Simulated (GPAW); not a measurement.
# BN (F-43m) in GPAW: further runs

One crystal, BN, is run at these levels: PBE, PBEsol; tasks: single point, relaxation of cell and atoms.

All numbers are computed with GPAW 26.7.0; they aren't measurements. Logs are shortened: lines on timing, memory, paths and dates and some standing lists are left out, and cuts for length are marked. The log counts tension as positive stress, the text compression.

**The experiment to reproduce.**

From a printed reference work, monograph, for a bulk crystal of BN at 300 K: band gap 6.4 eV (indirect).

The results are compared with them further down.

## Step 1: The crystal as given

The structure is cubic, space group F-43m (No. 216). Conventional cell: a = 3.626 Å, b = 3.626 Å, c = 3.626 Å, α = 90.00°, β = 90.00°, γ = 90.00°. N (site symmetry -43m) is surrounded by 4 B at 1.57 Å. Around B (site symmetry -43m) lie 4 N at 1.57 Å.

The cell is a database's computed one.

## Step 2: Single point, PBE

run.py

```python
from ase import Atoms
from ase.dft.bandgap import bandgap
from ase.io import write
from ase.units import GPa
from gpaw import GPAW, PW

atoms = Atoms(['N', 'B'],
              cell=[[0.0, 1.813001, 1.813001],
                    [1.813001, 0.0, 1.813001],
                    [1.813001, 1.813001, 0.0]],
              scaled_positions=[[0.25, 0.25, 0.25],
                                [0.0, 0.0, 0.0]],
              pbc=True)

calc = GPAW(mode=PW(600),
            xc='PBE',
            kpts={'size': (10, 10, 10), 'gamma': True},
            occupations={'name': 'fermi-dirac', 'width': 0.05},
            nbands=11,
            maxiter=120,
            txt='gpaw.txt')
atoms.calc = calc
energy = atoms.get_potential_energy()
forces = atoms.get_forces()
stress = atoms.get_stress()
calc.write('gs.gpw')
write('result.traj', atoms)
print(f'Energy: {energy:.6f} eV')
print('Forces (eV/A):')
print(forces.round(4))
print('Stress (GPa):', (stress / GPa).round(3))
print('Fermi level:', round(calc.get_fermi_level(), 4), 'eV')
print(f'Gap: {bandgap(calc)[0]:.4f} eV, direct: {bandgap(calc, direct=True)[0]:.4f} eV')
```

Potentials or basis: GPAW PAW data sets (gpaw-data 1.2.1), pw.

On the command line:

```console
$ OMP_NUM_THREADS=1 python run.py
```

gpaw.txt:

```text
__  _  _
 | _ |_)|_||  |
 |__||  | ||/\| - 26.7.0

Input parameters:
  mode=PW(ecut=600.0),
  kpts=MonkhorstPack(size=(10, 10, 10), gamma=True),
  maxiter=120,
  nbands=11,
  occupations=Occupations(name='fermi-dirac', width=0.05),
  xc=XC(name='PBE')

Diagonalizing LCAO Hamiltonian
Converting LCAO to pw mode

          N
       B

Atoms  # Å, Bohr magnetons
|   | symbol |        x |        y |        z |    initial magnetic moments |
|---|--------|----------|----------|----------|-----------------------------|
| 0 |      N | 0.906501 | 0.906501 | 0.906501 | ( 0.0000,  0.0000,  0.0000) |
| 1 |      B | 0.000000 | 0.000000 | 0.000000 | ( 0.0000,  0.0000,  0.0000) |

Unit cell  # Å
| periodic |        x |        y |        z |  lengths |    angles |
|----------|----------|----------|----------|----------|-----------|
|      yes | 0.000000 | 1.813001 | 1.813001 | 2.563971 | 60.000000 |
|      yes | 1.813001 | 0.000000 | 1.813001 | 2.563971 | 60.000000 |
|      yes | 1.813001 | 1.813001 | 0.000000 | 2.563971 | 60.000000 |

Number of symmetries: 24
Symmetry operations  # r_c * U_cc + t_c -> r_c
|    | kind |            matrix            |
|----|------|------------------------------|
|  0 |  E   |  1, 0, 0,  0, 1, 0,  0, 0, 1 |
|  1 |  σ   |  1, 0, 0,  0, 0, 1,  0, 1, 0 |
|  2 |  σ   |  1, 0,-1,  0, 1,-1,  0, 0,-1 |
|  3 |  C3  |  1, 0,-1,  0, 0,-1,  0, 1,-1 |
|  4 |  C3  |  1,-1, 0,  0,-1, 1,  0,-1, 0 |
|  5 |  σ   |  1,-1, 0,  0,-1, 0,  0,-1, 1 |
|  6 |  σ   |  0, 1, 0,  1, 0, 0,  0, 0, 1 |
|  7 |  C3  |  0, 1, 0,  0, 0, 1,  1, 0, 0 |
|  8 |  C2  |  0, 1,-1,  1, 0,-1,  0, 0,-1 |
|  9 |  S4  |  0, 1,-1,  0, 0,-1,  1, 0,-1 |
| 10 |  C3  |  0, 0, 1,  1, 0, 0,  0, 1, 0 |
| 11 |  σ   |  0, 0, 1,  0, 1, 0,  1, 0, 0 |
| 12 |  S4  |  0, 0,-1,  1, 0,-1,  0, 1,-1 |
| 13 |  C3  |  0, 0,-1,  0, 1,-1,  1, 0,-1 |
| 14 |  S4  |  0,-1, 1,  1,-1, 0,  0,-1, 0 |
| 15 |  C2  |  0,-1, 1,  0,-1, 0,  1,-1, 0 |
| 16 |  C3  |  0,-1, 0,  1,-1, 0,  0,-1, 1 |
| 17 |  S4  |  0,-1, 0,  0,-1, 1,  1,-1, 0 |
| 18 |  S4  | -1, 1, 0, -1, 0, 1, -1, 0, 0 |
| 19 |  C3  | -1, 1, 0, -1, 0, 0, -1, 0, 1 |
| 20 |  C3  | -1, 0, 1, -1, 1, 0, -1, 0, 0 |
| 21 |  S4  | -1, 0, 1, -1, 0, 0, -1, 1, 0 |
| 22 |  σ   | -1, 0, 0, -1, 1, 0, -1, 0, 1 |
| 23 |  C2  | -1, 0, 0, -1, 0, 1, -1, 1, 0 |

BZ-sampling:
  Number of BZ points: 1000
  Number of IBZ points: 47

  Monkhorst-Pack size: [10, 10, 10]
  Monkhorst-Pack shift: [0.05, 0.05, 0.05]

K-points  # in reciprocal-cell coordinates
|     |                                coordinates |     weight |
|-----|--------------------------------------------|------------|
|   0 | (  0.00000000,   0.00000000,   0.00000000) | 0.00100000 |
|   1 | (  0.10000000,   0.10000000,   0.00000000) | 0.00600000 |
|   2 | (  0.10000000,   0.10000000,   0.10000000) | 0.00800000 |
|   3 | (  0.20000000,   0.10000000,   0.10000000) | 0.01200000 |
|   4 | (  0.20000000,   0.20000000,   0.00000000) | 0.00600000 |
|   5 | (  0.20000000,   0.20000000,   0.10000000) | 0.02400000 |
|   6 | (  0.20000000,   0.20000000,   0.20000000) | 0.00800000 |
|   7 | (  0.30000000,   0.20000000,   0.10000000) | 0.02400000 |
|   8 | (  0.30000000,   0.20000000,   0.20000000) | 0.02400000 |
|   9 | (  0.30000000,   0.30000000,   0.00000000) | 0.00600000 |
| ... |                                            |            |
|  46 | (  0.50000000,   0.50000000,   0.50000000) | 0.00400000 |

Plane wave coefficients: 411
Cutoff: 600.0 eV

Spin-components: 1 (collinear spins)
Bands:           11
Projectors:      10
Spin-degeneracy: 2
Datatype:        complex128

Parallelization:
  kpt:    1
  domain: 1
  band:   1

Density:
  Valence electrons: 8.0
  Components: 1
  Grid points: [15 15 15]
  Charge: 0.0  # |e|

Potential:
  Grid points: [15 15 15]

species:
  N:
    name:    Nitrogen
    Z:       7.0
    valence: 5
    core:    2
    charge:  0.0  # [|e|]
    compensation charges:
      type: gauss
      rc: 0.18  # [Å]
      lmax: 2
    cutoffs:
      filter: 1.11  # [Å]
      core: 0.96  # [Å]
    projectors
    | kind |    occ | energy [eV] | rcut [Å] |
    |------|--------|-------------|----------|
    |   2s |  2.000 |     -18.583 |    0.603 |
    |   2p |  3.000 |      -7.089 |    0.529 |
    |    s |        |       8.629 |    0.603 |
    |    p |        |      20.123 |    0.529 |
    |    d |        |       0.000 |    0.577 |

    Using partial waves for N as LCAO basis

  B:
    name:    Boron
    Z:       5.0
    valence: 3
    core:    2
    charge:  0.0  # [|e|]
    compensation charges:
      type: gauss
      rc: 0.20  # [Å]
      lmax: 2
    cutoffs:
      filter: 1.14  # [Å]
      core: 1.38  # [Å]
    projectors
    | kind |    occ | energy [eV] | rcut [Å] |
    |------|--------|-------------|----------|
    |   2s |  2.000 |      -9.443 |    0.635 |
    |   2p |  1.000 |      -3.606 |    0.635 |
    |    s |        |      17.768 |    0.635 |
    |    p |        |      23.605 |    0.635 |
    |    d |        |       0.000 |    0.635 |

    Using partial waves for B as LCAO basis

Reference energy: -2151.211071  # eV

eigensolver:
  PPCG
  Converge bands: occupied
  niter=2

density mixing:
  MSR1-Mixer
  Pratt-step length: 0.05
  Maximum mixing coefficient: 0.75
  Old densities: 10
  SVD Regularization: 0.005
  Good broyden scale: 1.0
  Trust region scale: 1.0
  Backstep threshold: 4.0
  History deletion threshold: 6.0
  Fourier metric: weight=20.0, sigma=0.015

occupation numbers:
  Fermi-Dirac:
    width: 0.0500  # eV

poisson solver:
  ecut: 4800.0  # eV

xc functional:
  name: PBE with 2 nearest neighbor stencil

convergence criteria:
- Maximum [total energy] change in last 3 cyles: 0.0005 eV / valence electron
- Maximum integral of absolute [dens]ity change: 0.0001 electrons / valence electron
- Maximum integral of absolute [eigenst]ate change: 4e-08 eV^2 / valence electron
maximum number of iterations: 120

SCF iterations
|iter     | |      energy | eigst |  dens |
|---------|-|-------------|-------|-------|
|iter:   1| |  -18.114678 | +0.06 |       |
|iter:   2| |  -17.949524 | -2.14 | -0.75 |
|iter:   3| |  -17.329988 | -1.41 | -0.79 |
|iter:   4| |  -17.322454 | -3.00 | -1.38 |
|iter:   5| |  -17.322092 | -3.51 | -1.83 |
|iter:   6| |  -17.322154c| -5.49 | -2.59 |
|iter:   7| |  -17.322154c| -7.16 | -3.56 |
|iter:   8| |  -17.322154c| -8.93c| -4.30c|

Converged in 8 steps
Energy contributions relative to reference atoms: (reference = -2151.211071)

Energy contributions:
  Kinetic:          14.594008
  Coulomb:         -13.804903
  Zero:              0.000182
  External:          0.000000
  Xc:              -18.111440
  Entropy:          -0.000000
  Spinorbit:         0.000000
  ----------------------------
  Free energy:     -17.322154
  Extrapolated:    -17.322154

dipole moment: (-7.320909, -7.320909, -7.320909)  # |e|*Ang

Fermi level: 12.171
Eigenvalues  # (at kpt = [0.000, 0.000, 0.000])
| band index |      eig [eV] | occ [0-2] |
|------------|---------------|-----------|
|          0 |       -10.185 |     2.000 |
|          1 |         9.961 |     2.000 |
|          2 |         9.961 |     2.000 |
|          3 |         9.961 |     2.000 |
|          4 |        18.744 |     0.000 |
|          5 |        18.744 |     0.000 |
|          6 |        18.744 |     0.000 |
|          7 |        20.144 |     0.000 |
|          8 |        34.548 |     0.000 |
|          9 |        37.788 |     0.000 |
|         10 |        37.986 |     0.000 |

Gap: 4.445 eV
Transition (v -> c):
  (s=0, k=0, n=3, [0.00, 0.00, 0.00]) -> (s=0, k=41, n=4, [0.50, 0.50, 0.00])
Direct/indirect transitions are different
Direct gap: 8.782 eV
Transition at: (s=0, k=0, n=3, [0.00, 0.00, 0.00])

Forces  # eV/Ang
|       x |        y |        z |
|---------|----------|----------|
| 0.00000 | -0.00000 | -0.00000 |  # N    0
| 0.00000 | -0.00000 | -0.00000 |  # B    1

Stress tensor  # eV/Ang^3
|        x |        y |        z |
|----------|----------|----------|
| 0.078464 | 0.000000 | 0.000000 |
| 0.000000 | 0.078464 | 0.000000 |
| 0.000000 | 0.000000 | 0.078464 |

# Writing to gs.gpw (mode='')
```

It took 5.9 s on 1 thread of Arm Neoverse V1, shared host; peak memory 0.12 GiB.

What came out:

```
Free energy            : -17.3222 eV
Pressure               : -12.6 GPa
Band gap on the k mesh : 4.44 eV, indirect (least direct gap 8.78 eV)
```

Levels at points of the mesh, in eV from the valence-band top:
| k point | band 2 | band 3 | band 4 | band 5 | band 6 | band 7 |
| --- | --- | --- | --- | --- | --- | --- |
| (0.00, 0.00, 0.00) | 0.00 | 0.00 | 0.00 | 8.78 | 8.78 | 8.78 |
| (0.50, 0.50, 0.00) | -8.86 | -4.86 | -4.86 | 4.44 | 9.18 | 17.82 |
| (0.50, 0.50, 0.50) | -10.61 | -1.91 | -1.91 | 10.02 | 10.67 | 10.67 |

Caveat: the cutoff is short for stress and forces, so pressures can be off by a GPa or more.

## Step 3: Relaxation of cell and atoms, PBEsol

run.py

```python
from ase import Atoms
from ase.filters import FrechetCellFilter
from ase.io import write
from ase.optimize import BFGS
from gpaw import GPAW, PW, setup_paths

setup_paths.insert(0, '.')

atoms = Atoms(['N', 'B'],
              cell=[[0.0, 1.813001, 1.813001],
                    [1.813001, 0.0, 1.813001],
                    [1.813001, 1.813001, 0.0]],
              scaled_positions=[[0.25, 0.25, 0.25],
                                [0.0, 0.0, 0.0]],
              pbc=True)

calc = GPAW(mode=PW(800),
            xc='PBEsol',
            kpts={'size': (13, 13, 13), 'gamma': True},
            occupations={'name': 'fermi-dirac', 'width': 0.05},
            nbands=11,
            convergence={'density': 1e-05, 'forces': 0.0001},
            maxiter=150,
            txt='gpaw.txt')
atoms.calc = calc
opt = BFGS(FrechetCellFilter(atoms), trajectory='relax.traj', logfile='-')
done = opt.run(fmax=0.02, steps=60)
calc.write('gs.gpw')
write('result.traj', atoms)
print('Converged:', done)
print('Cell:', atoms.cell.cellpar().round(4))
print('Volume:', round(atoms.get_volume(), 4))
print(atoms.get_scaled_positions().round(5))
```

Potentials or basis: PAW data sets generated in the run's folder for this functional, pw.

On the command line:

```console
$ gpaw-setup -f PBEsol B N
$ OMP_NUM_THREADS=1 python run.py
```

gpaw.txt:

```text
__  _  _
 | _ |_)|_||  |
 |__||  | ||/\| - 26.7.0

Input parameters:
  mode=PW(ecut=800.0),
  convergence={'density': 1e-05, 'forces': 0.0001},
  kpts=MonkhorstPack(size=(13, 13, 13), gamma=True),
  maxiter=150,
  nbands=11,
  occupations=Occupations(name='fermi-dirac', width=0.05),
  xc=XC(name='PBEsol')

Diagonalizing LCAO Hamiltonian
Converting LCAO to pw mode

          N
       B

Atoms  # Å, Bohr magnetons
|   | symbol |        x |        y |        z |    initial magnetic moments |
|---|--------|----------|----------|----------|-----------------------------|
| 0 |      N | 0.906501 | 0.906501 | 0.906501 | ( 0.0000,  0.0000,  0.0000) |
| 1 |      B | 0.000000 | 0.000000 | 0.000000 | ( 0.0000,  0.0000,  0.0000) |

Unit cell  # Å
| periodic |        x |        y |        z |  lengths |    angles |
|----------|----------|----------|----------|----------|-----------|
|      yes | 0.000000 | 1.813001 | 1.813001 | 2.563971 | 60.000000 |
|      yes | 1.813001 | 0.000000 | 1.813001 | 2.563971 | 60.000000 |
|      yes | 1.813001 | 1.813001 | 0.000000 | 2.563971 | 60.000000 |

Number of symmetries: 24
Symmetry operations  # r_c * U_cc + t_c -> r_c
|    | kind |            matrix            |
|----|------|------------------------------|
|  0 |  E   |  1, 0, 0,  0, 1, 0,  0, 0, 1 |
|  1 |  σ   |  1, 0, 0,  0, 0, 1,  0, 1, 0 |
|  2 |  σ   |  1, 0,-1,  0, 1,-1,  0, 0,-1 |
|  3 |  C3  |  1, 0,-1,  0, 0,-1,  0, 1,-1 |
|  4 |  C3  |  1,-1, 0,  0,-1, 1,  0,-1, 0 |
|  5 |  σ   |  1,-1, 0,  0,-1, 0,  0,-1, 1 |
|  6 |  σ   |  0, 1, 0,  1, 0, 0,  0, 0, 1 |
|  7 |  C3  |  0, 1, 0,  0, 0, 1,  1, 0, 0 |
|  8 |  C2  |  0, 1,-1,  1, 0,-1,  0, 0,-1 |
|  9 |  S4  |  0, 1,-1,  0, 0,-1,  1, 0,-1 |
| 10 |  C3  |  0, 0, 1,  1, 0, 0,  0, 1, 0 |
| 11 |  σ   |  0, 0, 1,  0, 1, 0,  1, 0, 0 |
| 12 |  S4  |  0, 0,-1,  1, 0,-1,  0, 1,-1 |
| 13 |  C3  |  0, 0,-1,  0, 1,-1,  1, 0,-1 |
[... 190 lines left out ...]
Gap: 4.354 eV
Transition (v -> c):
  (s=0, k=0, n=3, [0.00, 0.00, 0.00]) -> (s=0, k=77, n=4, [0.46, 0.46, 0.00])
Direct/indirect transitions are different
Direct gap: 8.726 eV
Transition at: (s=0, k=0, n=3, [0.00, 0.00, 0.00])

Stress tensor  # eV/Ang^3
|         x |         y |         z |
|-----------|-----------|-----------|
|  0.046990 |  0.000000 | -0.000000 |
|  0.000000 |  0.046990 | -0.000000 |
| -0.000000 | -0.000000 |  0.046990 |

Forces  # eV/Ang
|       x |        y |        z |
|---------|----------|----------|
| 0.00000 | -0.00000 | -0.00000 |  # N    0
| 0.00000 |  0.00000 |  0.00000 |  # B    1

Interpolating wave functions to new cell

          N
       B

Atoms  # Å, Bohr magnetons
|   | symbol |         x |        y |        z |    initial magnetic moments |
|---|--------|-----------|----------|----------|-----------------------------|
| 0 |      N |  0.904689 | 0.904689 | 0.904689 | ( 0.0000,  0.0000,  0.0000) |
| 1 |      B | -0.000000 | 0.000000 | 0.000000 | ( 0.0000,  0.0000,  0.0000) |

Unit cell  # Å
| periodic |         x |         y |        z |  lengths |    angles |
|----------|-----------|-----------|----------|----------|-----------|
|      yes | -0.000000 |  1.809378 | 1.809378 | 2.558847 | 60.000000 |
|      yes |  1.809378 | -0.000000 | 1.809378 | 2.558847 | 60.000000 |
|      yes |  1.809378 |  1.809378 | 0.000000 | 2.558847 | 60.000000 |

Number of symmetries: 24
Symmetry operations  # r_c * U_cc + t_c -> r_c
|    | kind |            matrix            |
|----|------|------------------------------|
|  0 |  E   |  1, 0, 0,  0, 1, 0,  0, 0, 1 |
|  1 |  σ   |  1, 0, 0,  0, 0, 1,  0, 1, 0 |
|  2 |  σ   |  1, 0,-1,  0, 1,-1,  0, 0,-1 |
|  3 |  C3  |  1, 0,-1,  0, 0,-1,  0, 1,-1 |
|  4 |  C3  |  1,-1, 0,  0,-1, 1,  0,-1, 0 |
|  5 |  σ   |  1,-1, 0,  0,-1, 0,  0,-1, 1 |
|  6 |  σ   |  0, 1, 0,  1, 0, 0,  0, 0, 1 |
|  7 |  C3  |  0, 1, 0,  0, 0, 1,  1, 0, 0 |
|  8 |  C2  |  0, 1,-1,  1, 0,-1,  0, 0,-1 |
|  9 |  S4  |  0, 1,-1,  0, 0,-1,  1, 0,-1 |
| 10 |  C3  |  0, 0, 1,  1, 0, 0,  0, 1, 0 |
| 11 |  σ   |  0, 0, 1,  0, 1, 0,  1, 0, 0 |
| 12 |  S4  |  0, 0,-1,  1, 0,-1,  0, 1,-1 |
| 13 |  C3  |  0, 0,-1,  0, 1,-1,  1, 0,-1 |
[... 188 lines left out ...]
Gap: 4.361 eV
Transition (v -> c):
  (s=0, k=0, n=3, [0.00, 0.00, 0.00]) -> (s=0, k=77, n=4, [0.46, 0.46, 0.00])
Direct/indirect transitions are different
Direct gap: 8.754 eV
Transition at: (s=0, k=0, n=3, [0.00, 0.00, 0.00])

Stress tensor  # eV/Ang^3
|        x |         y |         z |
|----------|-----------|-----------|
| 0.033254 |  0.000000 |  0.000000 |
| 0.000000 |  0.033254 | -0.000000 |
| 0.000000 | -0.000000 |  0.033254 |

Forces  # eV/Ang
|        x |        y |        z |
|----------|----------|----------|
| -0.00000 | -0.00000 | -0.00000 |  # N    0
|  0.00000 | -0.00000 | -0.00000 |  # B    1

Interpolating wave functions to new cell

          N
       B

Atoms  # Å, Bohr magnetons
|   | symbol |        x |         y |         z |    initial magnetic moments |
|---|--------|----------|-----------|-----------|-----------------------------|
| 0 |      N | 0.900407 |  0.900407 |  0.900407 | ( 0.0000,  0.0000,  0.0000) |
| 1 |      B | 0.000000 | -0.000000 | -0.000000 | ( 0.0000,  0.0000,  0.0000) |

Unit cell  # Å
| periodic |         x |         y |         z |  lengths |    angles |
|----------|-----------|-----------|-----------|----------|-----------|
|      yes | -0.000000 |  1.800813 |  1.800813 | 2.546735 | 60.000000 |
|      yes |  1.800813 | -0.000000 |  1.800813 | 2.546735 | 60.000000 |
|      yes |  1.800813 |  1.800813 | -0.000000 | 2.546735 | 60.000000 |

Number of symmetries: 24
Symmetry operations  # r_c * U_cc + t_c -> r_c
|    | kind |            matrix            |
|----|------|------------------------------|
|  0 |  E   |  1, 0, 0,  0, 1, 0,  0, 0, 1 |
|  1 |  σ   |  1, 0, 0,  0, 0, 1,  0, 1, 0 |
|  2 |  σ   |  1, 0,-1,  0, 1,-1,  0, 0,-1 |
|  3 |  C3  |  1, 0,-1,  0, 0,-1,  0, 1,-1 |
|  4 |  C3  |  1,-1, 0,  0,-1, 1,  0,-1, 0 |
|  5 |  σ   |  1,-1, 0,  0,-1, 0,  0,-1, 1 |
|  6 |  σ   |  0, 1, 0,  1, 0, 0,  0, 0, 1 |
|  7 |  C3  |  0, 1, 0,  0, 0, 1,  1, 0, 0 |
|  8 |  C2  |  0, 1,-1,  1, 0,-1,  0, 0,-1 |
|  9 |  S4  |  0, 1,-1,  0, 0,-1,  1, 0,-1 |
| 10 |  C3  |  0, 0, 1,  1, 0, 0,  0, 1, 0 |
| 11 |  σ   |  0, 0, 1,  0, 1, 0,  1, 0, 0 |
| 12 |  S4  |  0, 0,-1,  1, 0,-1,  0, 1,-1 |
| 13 |  C3  |  0, 0,-1,  0, 1,-1,  1, 0,-1 |
[... 189 lines left out ...]
Gap: 4.377 eV
Transition (v -> c):
  (s=0, k=0, n=3, [0.00, 0.00, 0.00]) -> (s=0, k=77, n=4, [0.46, 0.46, 0.00])
Direct/indirect transitions are different
Direct gap: 8.822 eV
Transition at: (s=0, k=0, n=3, [0.00, 0.00, 0.00])

Stress tensor  # eV/Ang^3
|         x |         y |         z |
|-----------|-----------|-----------|
| -0.000588 |  0.000000 | -0.000000 |
|  0.000000 | -0.000588 |  0.000000 |
| -0.000000 |  0.000000 | -0.000588 |

Forces  # eV/Ang
|        x |       y |       z |
|----------|---------|---------|
| -0.00000 | 0.00000 | 0.00000 |  # N    0
| -0.00000 | 0.00000 | 0.00000 |  # B    1

# Writing to gs.gpw (mode='')
```

Wall time 43 s (1 thread of Arm Neoverse V1, shared host); peak memory 0.17 GiB.

What came out:

* Free energy: -18.4569 eV
* Relaxed volume: 5.84 Å³/atom
* Relaxed cell: a = 2.547 Å, b = 2.547 Å, c = 2.547 Å, α = 60.00°, β = 60.00°, γ = 60.00°
* Space group after relaxing (to 0.05 Å): F-43m (No. 216)
* Energy gained by relaxing: 1.8 meV/atom
* Ionic steps: 3
* Pressure after relaxing: 0.1 GPa
* Band gap on the k mesh: 4.38 eV, indirect (least direct gap 8.82 eV)

Step by step:
```
step  energy change (eV)  largest force (eV/Å)  pressure (GPa)  volume (Å³)
   1              0.0000                0.0000           -7.53        11.92
   2             -0.0023                0.0000           -5.33        11.85
   3             -0.0037                0.0000            0.09        11.68
```

Final structure:
```
CELL_PARAMETERS angstrom
0.00000 1.80081 1.80081
1.80081 0.00000 1.80081
1.80081 1.80081 0.00000
ATOMIC_POSITIONS crystal
N 0.25000 0.25000 0.25000
B 0.00000 0.00000 0.00000
```

Levels at points of the mesh, in eV from the valence-band top:
```tsv
k point	band 1	band 2	band 3	band 4	band 5	band 6	band 7
(0.00, 0.00, 0.00)	-20.37	0.00	0.00	0.00	8.82	8.82	8.82
```

Caveat: the real-space grid changes only in steps as the cell moves; an odd mesh through Γ misses points on the zone boundary, where band edges often lie.

(Continued in part 2 of 2.)
